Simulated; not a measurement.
Computed with an electronic-structure code, DFT PBE, scalar-relativistic, plane waves, PAW. All cells share a 420 eV cutoff and Γ-centred k meshes spaced about 0.3 Å⁻¹ or finer (0.25 for metals, 2π included). No spin polarisation. Cell and atoms relax within the symmetry of the start, first on a coarse mesh.

One candidate of a structure search for TiB2 was built on the sites of a database cell of FeCl2 (R-3m), with a guessed size:

```xyz
3
Lattice="1.3526 0.7809 4.4181 -1.3526 0.7809 4.4181 0.0000 -1.5618 4.4181" Properties=species:S:1:pos:R:3 pbc="T T T"
Ti    0.0000    0.0000    0.0000
B     0.0000    0.0000    3.3136
B     0.0000    0.0000    9.9408
```

Question: What does it relax into?

Answer: It goes from R-3m at 9.3 Å³/atom to R-3m at 10.1 Å³/atom. Conventional cell: a = 2.998 Å, c = 11.669 Å. Ti has 2 B at 2.23 Å and 6 B at 2.40 Å; B has 3 B at 1.82 Å, 1 Ti at 2.23 Å and 3 Ti at 2.40 Å.

```cif
data_structure
_symmetry_space_group_name_H-M 'R-3m:H'
_symmetry_Int_Tables_number 166
_cell_length_a 2.9982
_cell_length_b 2.9982
_cell_length_c 11.6692
_cell_angle_alpha 90.000
_cell_angle_beta 90.000
_cell_angle_gamma 120.000
_cell_volume 90.84
loop_
_atom_site_label
_atom_site_type_symbol
_atom_site_symmetry_multiplicity
_atom_site_Wyckoff_symbol
_atom_site_fract_x
_atom_site_fract_y
_atom_site_fract_z
_atom_site_occupancy
Ti1 Ti 3 a 0.00000 0.00000 0.00000 1
B1 B 6 c 0.33333 0.66667 0.85809 1
```

Question: Compare it with the best structure found for TiB2 at this level.

Answer: It lies 0.79 eV/atom above the lowest cell, into which a cell as deposited in COD also relaxes. That cell is of the AlB2 type. Space group P6/mmm (No. 191), hexagonal, a = 3.032 Å, c = 3.224 Å. Around Ti lie 12 B at 2.38 Å; B has 3 B at 1.75 Å and 6 Ti at 2.38 Å. Counting B atoms around Ti (those within 1.25 times the shortest such distance or 1.15 times the sum of covalent radii), the guess's end has Ti 8 and the lowest cell has Ti 12. The guess's end and the lowest cell both hold B–B nets. The lowest cell has 8.6 Å³/atom and no gap on its mesh; the guess's end has none either.

Trial moments fell under 0.15 μB along the way in R-3m; another start might hold them. The guess's end is held by its symmetry and can be a saddle point. Forms with larger cells weren't tried and may lie lower. Some types were kept out of the candidates beforehand, so the set may lack a known form.

Wall time of the runs with 3 atoms in the input, where recorded: PBE single point, 4.3 s; PBE cell relaxation (5 runs), 13 to 23 s each. They ran on one thread of Arm Neoverse V1. Launch command: `dft run input.yaml --threads 1 --pin off --max-ram 2560MiB --backend cpu --events-out ev --progress --plain --runs-dir out`. Each time covers all that its run computed. The hosts were shared with other jobs. The program was a development build.
